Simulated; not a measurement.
Input of a run:

The input input.yaml:

```yaml
crystal:
  lattice:
    - [3.98858164, 0.0, 0.0]
    - [0.0, 3.98858164, 0.0]
    - [0.0, 0.0, 3.98858164]
  atoms:
    - { symbol: Ba, position: [0.0, 0.0, 0.0] }
    - { symbol: F, position: [0.5, 0.0, 0.5] }
    - { symbol: F, position: [0.5, 0.5, 0.0] }
    - { symbol: F, position: [0.0, 0.5, 0.5] }
    - { symbol: Li, position: [0.5, 0.5, 0.5] }
hamiltonian:
  xc: pbesol
  pseudopotentials: { kind: paw }
kpoints:
  mp_grid: { grid: [7, 7, 7] }
scf:
  occupations: { method: fermi_dirac, width: 0.05 }
output:
  forces: true
  stress: true
  eigenvalues: true
relax:
  f_tol: 0.01
  max_steps: 40
  cell: { stress_tol: 0.05 }
```

Potentials or basis: built-in PAW.

Command:

```sh
$ dft run input.yaml --threads 2 --pin off --max-ram 5632MiB --backend cpu --events-out ev --progress --plain --runs-dir out
```

**Question.** Predict the relaxed cell.

**Answer.** a = 3.959 Å, b = 3.959 Å, c = 3.959 Å, α = 90.00°, β = 90.00°, γ = 90.00°.

**Question.** Estimate the relaxed volume.

**Answer.** 12.41 Å³/atom.

The path:
```csv
step,energy change (eV),largest force (eV/Å),volume (Å³)
1,0.0000,0.0000,63.45
2,-0.0120,0.0000,62.17
3,-0.0080,0.0000,62.17
4,-0.0086,0.0000,62.03
5,-0.0080,0.0000,62.03
```

Caveat: odd divisions of the mesh miss points on the zone boundary, where band edges often lie, so the gap on the mesh can be too wide; the plane-wave basis is chosen anew once the cell has moved, so the energies of steps on either side of that aren't comparable; the pressure holds a Pulay correction of +0.6 GPa for the finite cutoff; spin-orbit coupling is left out, which moves the levels of the heavy elements; the PAW data sets come from PBE, with cores solved anew for the run's functional, which leaves a small shift of forces and pressure.

Timing: the PBEsol cell relaxation behind this (5 atoms in its input) took 4.6 s of wall time on 2 threads of Intel Xeon Platinum 8488C (Sapphire Rapids), with a peak memory of 0.42 GiB. The host was shared, and the program was a development build.
